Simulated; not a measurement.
# ZrCo$_{3}$B$_{2}$: how the free axis answers a strain

ZrCo$_{3}$B$_{2}$, P6/mmm, a = 4.795 Å, c = 3.022 Å. The structure is a COD entry; whether it is the stable form wasn't checked. The program: PBEsol, PAW, 420 eV, Γ-centred 12×12×12 mesh on 6 atoms, Gaussian smearing 0.10 eV; no spin polarisation. Series: uniaxial strain along c, with a, b and atoms relaxed; x is the strain in per cent. y is the change of a in per cent of 4.795 Å.

```tsv
x (%)	y (%)
-3.0	?
-2.0	0.76
-1.0	0.36
0.0	0.00
1.0	-0.32
2.0	-0.62
3.0	-0.89
```

Task: Fit y = c1 x + c2 x² to the other rows, say what c1 measures, and predict the missing y.

Result: Least squares on the rows shown. y = −0.3452 x + 0.01661 x². So −c1 = 0.345 is Poisson's ratio for this pair of axes. At x = -3.0 the fit asked for gives 1.19 %. The run gave 1.19 %, the same to the digits shown.

Run times: 7 of the runs behind this (inputs of 6 atoms) needed 6.2 to 70 s of wall time each (median 52 s), on one thread of AMD EPYC 9R45 (Zen 5). The hosts were shared, so the times are rough. The program was a development build.
